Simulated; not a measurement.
# Compressing RuP: a fit and a missing row

RuP, Pnma, a = 5.552 Å, b = 3.157 Å, c = 6.202 Å. The structure is a Materials Project entry; whether it is the stable form wasn't checked. The program: PBE, PAW, 420 eV, Γ-centred 6×12×6 mesh on 8 atoms, Gaussian smearing 0.10 eV; no spin polarisation. Shape and atoms are relaxed at each volume; pressure is positive in compression.

```
V (Å³/atom) P (GPa)
     11.958    35.69
     12.366    24.23
     12.773        ?
     13.181     6.58
     13.588     0.00
     13.996    -5.31
     14.404    -9.56
     14.947   -13.95
```

**Question.** Take V0 = 13.588 Å³/atom, fit the third-order Birch–Murnaghan form to the other rows, and predict the missing pressure.

**Answer.** With the Eulerian strain f = ½[(V0/V)^(2/3) − 1] and y = P/[3f(1 + 2f)^(5/2)], the form is the line y = B0 + 1.5 B0 (B0′ − 4) f. Rows (f, y): 0.04446, 216.3; 0.03242, 212.9; 0.01024, 203.6; -0.00976, 190.5; -0.01907, 184.2; -0.03079, 177.0. Means f = 0.004583, y = 197.42; Σ(Δf)² = 0.004414, ΣΔfΔy = 2.353; the slope is their ratio. y = 195.0 + 533.1 f GPa, so B0 = 195.0 GPa and B0′ = 4 + 2 × (533.1)/(3 × 195.0) = 5.82. At V = 12.773, f = 0.02105, y = 206.22 and P = 14.44 GPa. The run gave 14.60 GPa, so the fit is 0.16 GPa too low, within the rms miss on the fitted rows (0.18 GPa).

Cost: 8 runs of about 27 core-minutes in all, on Intel Xeon (Skylake/Cascade Lake) (shared hosts).